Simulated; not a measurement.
Cd2Hg under pressure: fit and missing row

Cd2Hg, I4/mmm, a = 4.035 Å, c = 8.807 Å. The structure is a Materials Project entry; whether it is the stable form wasn't checked. The program: PBE, PAW, 420 eV, Γ-centred 14×14×14 mesh on 3 atoms, Gaussian smearing 0.10 eV; no spin polarisation. Cell and atoms are relaxed at each pressure, and no other structure is tried.

| V (Å³/atom) | P (GPa) |
| --- | --- |
| ? | 10.00 |
| 21.591 | 5.00 |
| 22.744 | 2.01 |
| 23.901 | -0.01 |
| 25.711 | -2.00 |

Question: Take V0 = 23.901 Å³/atom, count pressures from its P0 = -0.01 GPa, fit the third-order Birch–Murnaghan form to the other rows, and predict the missing volume.

Answer: With the Eulerian strain f = ½[(V0/V)^(2/3) − 1] and y = (P − P0)/[3f(1 + 2f)^(5/2)], the form is the line y = B0 + 1.5 B0 (B0′ − 4) f. Rows (f, y): 0.03506, 40.2; 0.01682, 36.9; -0.02375, 31.5. Means f = 0.009377, y = 36.200; Σ(Δf)² = 0.001812, ΣΔfΔy = 0.2636; the slope is their ratio. y = 34.84 + 145.5 f GPa, so B0 = 34.8 GPa and B0′ = 4 + 2 × (145.5)/(3 × 34.84) = 6.78. P = 10.00 GPa is met at f = 0.05841 (y = 43.34), so V = V0 (1 + 2f)^(−3/2) = 20.251 Å³/atom. The run gave 20.258 Å³/atom, so the fit is 0.007 Å³/atom too low, within the rms miss on the fitted rows (0.012 Å³/atom). The form still works here, 71 % of the fitted range beyond its end.

The mesh isn't the same in all rows (14×14×14, 16×16×16). Spin–orbit coupling is left out, which can shift energies with elements as heavy as these.

Cost: 5 of the runs behind this (inputs of 3 atoms) took 1.7 to 3.4 min of wall time each (median 2.2 min), on one thread (processor not recorded). Among them: PBE cell relaxation, 3.4 min. The program was a development build.
